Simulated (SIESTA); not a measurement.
# BeSe under changes of volume

One of the cells (16.290 Å³/atom); the others are scaled copies at fixed shape and fractional positions:

```
Se Be
1.0
     0.00000    2.53500    2.53500
     2.53500    0.00000    2.53500
     2.53500    2.53500    0.00000
Se Be
1 1
Direct
  0.75000 0.75000 0.75000
  0.00000 0.00000 0.00000
```

| Property | Result |
| --- | --- |
| Program | SIESTA 5.4.2 |
| Functional | LDA |
| Potentials or basis | PseudoDojo 0.4 standard (LDA files) |
| Basis | DZP (energy shift 0.003 Ry; two zetas on semicore shells) |
| Grid cutoff | 800 Ry |
| Energy shift | 0.003 Ry |
| k mesh | 9 × 9 × 9 |
| Occupations | fermi-dirac, width 0.05 eV |
| Spin | no spin polarisation |

```csv
volume (Å³/atom),energy over the lowest point (meV/atom),pressure (GPa),gap on the mesh (eV)
15.313,?,?,?
15.639,15.52,5.6,2.67
15.965,6.34,3.5,2.71
16.290,1.27,1.5,2.74
16.616,0.00,-0.2,2.78
16.942,2.14,-1.8,2.81
17.268,7.42,-3.3,2.84
```

Problem. What does the run at 15.313 Å³/atom give?

Solution. Energy over the lowest point 29.26 meV/atom; pressure 7.9 GPa; gap on the mesh 2.63 eV.

Worked out: A Birch-Murnaghan fit of order 3 (a polynomial in V^(-2/3)) to the other rows has its minimum at 16.57 Å³/atom with B0 = V·E''(V) = 87 GPa and B' = 3.7. It gives 29.26 meV/atom at 15.313 Å³/atom, against the run's 29.26, and -dE/dV = 7.9 GPa, against 7.9. A straight line through the other rows of the gap, of slope 1.72 eV per unit of ln V, extrapolates to 2.64 eV, against the run's 2.63.

Energies are extrapolated to zero smearing.

Caveats: short orbitals over semicore shells can move pressures by several GPa; an odd mesh through Γ misses points on the zone boundary, where band edges often lie; the basis of atomic orbitals isn't converged, which shifts pressures, moduli and gaps. Spin-orbit coupling on Se is left out.

Time and hardware: 7 timed runs behind this (LDA single point; inputs of 2 atoms) took 67 to 90 s of wall time each (median 79 s), on one thread of Intel Xeon at 2.5 GHz (Skylake/Cascade Lake). Launch command of the longest: `siesta BeSe.fdf > BeSe.out 2>&1`. The hosts were shared with other jobs, which can slow a run.
